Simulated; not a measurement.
input.yaml for NbW

```yaml
crystal:
  lattice:
    - [1.61742925, -2.2736268592, 0.0]
    - [1.61742925, 2.2736268592, 0.0]
    - [0.0, 0.0, 4.5984946638]
  atoms:
    - { symbol: Nb, position: [0.0, 0.0, 0.0] }
    - { symbol: W, position: [0.5, 0.5, 0.5] }
basis:
  ecutwfc: 420
kpoints:
  mp_grid: { grid: [6, 6, 4] }
  band_path: { path: [VBM, CBM], npoints: 5 }
hamiltonian:
  xc: pbe
  dispersion: d3bjatm
scf:
  occupations: { method: gaussian, width: 0.1 }
output:
  forces: true
  stress: true
  eigenvalues: true
accuracy: low
```

Command:

```bash
dft run input.yaml --threads 1 --pin off --max-ram 1331MiB --backend cpu --events-out ev --progress --plain --runs-dir out
```

From the log (HF is the Harris–Foulkes energy, dr2 the density residual in eV):

```text
Pseudopotential: Nb, paw, valence charge 13, recommended cutoff 420 eV (normal)
Pseudopotential: W, paw, valence charge 14, recommended cutoff 420 eV (normal)
Crystal: 2 atoms, lattice volume = 33.821 Å³
Basis set: ecut = 420 eV, 649 PW (Γ), exchange–correlation on 40×40×64 points (8 copies of the dense FFT grid, shifted against one another)
Bands: 18, of which v1, the nominal top of the filled ones, is band 14 counted from 1 (13 counted from 0)
Symmetry: 8 space group operations
Space group: Cmmm (ITA 65), of the structure as read, at distance tolerance 3.2e-5 Å
k-points: 39 of 144
Initial density: superposition of atomic densities, corrected by the library's trained network
SCF iter   1: HF=-14938.476730 eV  Δρ=3.61e-3  dr2=4.54e-3
SCF iter   2: HF=-14938.476796 eV  Δρ=2.22e-3  dr2=2.65e-3
SCF iter   3: HF=-14938.476275 eV  Δρ=3.11e-4  dr2=5.04e-5
SCF iter   4: HF=-14938.476262 eV  Δρ=9.19e-5  dr2=3.85e-6
SCF iter   5: HF=-14938.476262 eV  Δρ=2.40e-5  dr2=2.57e-7
SCF iter   6: F=-14938.476262 eV  HF=-14938.476262 eV  Δρ=3.36e-6  dr2=3.13e-9
the search or the solves at the SCF's close seem to have found levels that the self-consistency loop had missed (the run counts 1). By its estimate they hold under 1e-12 electrons; where the run keeps them, the occupations were computed again with them
SCF 1 converged in 6 iterations: F = -14938.476262 eV  dr2 = 3.13e-9
WARN: the band path's VBM lies 5.135 eV over its CBM: any gap on the run's own k-points comes from their sampling
SCF converged after 6 iterations
Free energy (F): -14938.476262 eV
E sigma→0 (E₀):  -14938.471874 eV
Entropy (-TS):   -0.008776 eV (-4.388 meV/atom)
Fermi energy:    19.731703 eV
--- Forces (eV/Å), atoms counted from 1 ---
  atom   1  Nb     0.00000000     0.00000000     0.00000000
  atom   2  W      0.00000000     0.00000000     0.00000000
--- Stress (GPa, compression-positive) ---
       -6.443067       0.000000       0.000000
        0.000000      -3.712396       0.000000
        0.000000       0.000000      -5.906740
  P = ⅓ Tr σ = -5.3541 GPa (-53.541 kbar)
```

Settings here are deliberately varied, not converged.

Wall times with 2 atoms in the input: PBE single point, 5.5 s; PBE+D3(BJ)+ATM single point, 14 s. They ran on one thread (processor not recorded). This isn't a like-for-like benchmark. The program was a development build.
